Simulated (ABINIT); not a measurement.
B2W:

```xyz
3
Lattice="3.0200 0.0000 0.0000 -1.5100 2.6154 0.0000 0.0000 0.0000 3.0500" Properties=species:S:1:pos:R:3 pbc="T T T"
W     0.0000    0.0000    0.0000
B     1.5100    0.8718    1.5250
B     0.0000    1.7436    1.5250
```

Base run:

- Program: ABINIT 10.8.3 (patched build)
- Functional: r2SCAN
- Potentials or basis: SG15 NC PBE v1.2
- Cutoff: 844 eV
- k mesh: 8 × 8 × 7
- Occupations: fermi-dirac, width 0.05 eV
- Spin: no spin polarisation

Its results: band gap on the k mesh none (metal or under the smearing width); pressure 22.8 GPa.

Problem. The run is repeated on the same cell with these changes: functional from r2SCAN to LDA; potentials or basis from SG15 NC PBE v1.2 to PseudoDojo NC SR LDA v0.4.1 standard; cutoff from 844 eV to 1034 eV; valence electrons from 34 to 20. What comes out?

Solution. Band gap on the k mesh none (metal or under the smearing width); pressure 21.8 GPa.

Caveats: so large a pressure means that the cell lies far from this level's equilibrium, or that cutoff or potentials fall short; the potentials were made for another functional, which shifts forces and pressure (some runs).

Wall times with 3 atoms in the input: LDA single point, 8 s on 4 MPI ranks of Arm Neoverse V2; r2SCAN single point, 2.3 min on one thread of AMD EPYC 7R43 (Zen 3). Launch command of the longer: `abinit run.abi > log 2>&1`. This isn't a like-for-like benchmark. The hosts were shared, so the times are rough.
